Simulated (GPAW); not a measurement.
Crystal: TiSi.

```xyz
2
Lattice="3.7989 0.0000 0.0000 0.0000 1.8067 2.1395 0.0000 -1.8067 2.1395" Properties=species:S:1:pos:R:3 pbc="T T T"
Ti    0.0000    0.0000    0.1919
Si    1.8995    0.0000    2.3819
```

The cell comes from a database or a generator and needn't be the stable form of this composition.

Base run:

| Quantity | Value |
| --- | --- |
| Program | GPAW 26.7.0 |
| Functional | PBEsol |
| Potentials or basis | PAW data sets generated in the run's folder for this functional |
| Cutoff | 600 eV |
| Basis | pw |
| k mesh | 7 × 10 × 10 |
| Occupations | fermi-dirac, width 0.05 eV |
| Spin | no spin polarisation |

Its results: pressure -4.3 GPa; largest force 0.043 eV/Å.

Problem. The run is repeated on the same cell with these changes: functional from PBEsol to LDA; potentials or basis from PAW data sets generated in the run's folder for this functional to the program's PAW data sets (release 1.2.1) made for this functional. What comes out?

Solution. Pressure -7.8 GPa; largest force 0.034 eV/Å.

Not every run made on this cell is shown here.

Wall-clock times with 2 atoms in the input: LDA band structure, 51 s; PBEsol band structure, 54 s. They ran on one thread of Arm Neoverse V1. The times give a sense of scale, and aren't a controlled comparison. The hosts were shared with other jobs.
